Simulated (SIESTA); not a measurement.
An input for SIESTA 5.4.2 (AgI):

The input AgI.fdf:

```
SystemName                      AgI
SystemLabel                     AgI
NumberOfSpecies                 2
NumberOfAtoms                   2
%block ChemicalSpeciesLabel
  1  53 I
  2  47 Ag
%endblock ChemicalSpeciesLabel

LatticeConstant                 1.0 Ang
%block LatticeVectors
     0.0000000000     3.1927581514     3.1927581514
     3.1927581514     0.0000000000     3.1927581514
     3.1927581514     3.1927581514     0.0000000000
%endblock LatticeVectors
AtomicCoordinatesFormat         Fractional
%block AtomicCoordinatesAndAtomicSpecies
     0.7500000000     0.7500000000     0.7500000000  1  I
     0.0000000000     0.0000000000     0.0000000000  2  Ag
%endblock AtomicCoordinatesAndAtomicSpecies

%block kgrid.MonkhorstPack
    7   0   0  0.0
    0   7   0  0.0
    0   0   7  0.0
%endblock kgrid.MonkhorstPack
XC.Functional                   VDW
XC.Authors                      BH
PAO.BasisSize                   QZP
PAO.EnergyShift                 0.02 Ry
Mesh.Cutoff                     800 Ry
OccupationFunction              FD
ElectronicTemperature           0.05 eV
MaxSCFIterations                50
SCF.MustConverge                false
SCF.Mixer.Method                Pulay
SCF.Mixer.Weight                0.25
SCF.Mixer.History               8
SCF.DM.Tolerance                5.0e-05
SCF.H.Tolerance                 1.0e-03 eV
WriteForces                     true
Charge.Mulliken                 end
%block PolarizationGrids
  16 4 4 yes
  4 16 4 yes
  4 4 16 yes
%endblock PolarizationGrids
```

Potentials or basis: PseudoDojo 0.5 stringent (PBE files), DZP (energy shift 0.02 Ry).

Command:

```bash
$ siesta AgI.fdf > AgI.out 2>&1
```

**Question.** What does the program do with it?

**Answer.** The run stopped without a result. It printed:

AgI.out:

```text
Version         : 5.4.2

                           ***********************
                           *  WELCOME TO SIESTA  *
                           ***********************

 NOTE: Siesta V5 introduces some new defaults for basis-set generation
 NOTE: which might lead to slightly different numerical results.
 NOTE: Please see the manual for full details and compatibility measures.

reinit: Reading from file AgI.fdf

reinit: -----------------------------------------------------------------------
reinit: System Name: AgI
reinit: -----------------------------------------------------------------------
reinit: System Label: AgI
reinit: -----------------------------------------------------------------------

initatom: Reading input for the pseudopotentials and atomic orbitals ----------
Species number:   1 Atomic number:   53 Label: I
Species number:   2 Atomic number:   47 Label: Ag

size_name: Incorrect basis-size option specified, active options are:
  SZ or MINIMAL
  SZP, SZSP, SZ1P, SZP1
  DZ
  DZP, DZSP, DZP1, DZ1P or STANDARD
  DZDP, DZP2, DZ2P
  TZ
  TZP, TZSP, TZP1, TZ1P
  TZDP, TZP2, TZ2P
  TZTP, TZP3, TZ3P

stopping program
Stopping Program from Node:    0
stopping program
Stopping Program from Node:    0

Program received signal SIGABRT: Process abort signal.

Backtrace for this error:
```

Cost: the SIESTA run behind this (2 atoms in its input) lasted 0.02 s of wall time on one thread of Arm Neoverse V2. The host was shared with other jobs.
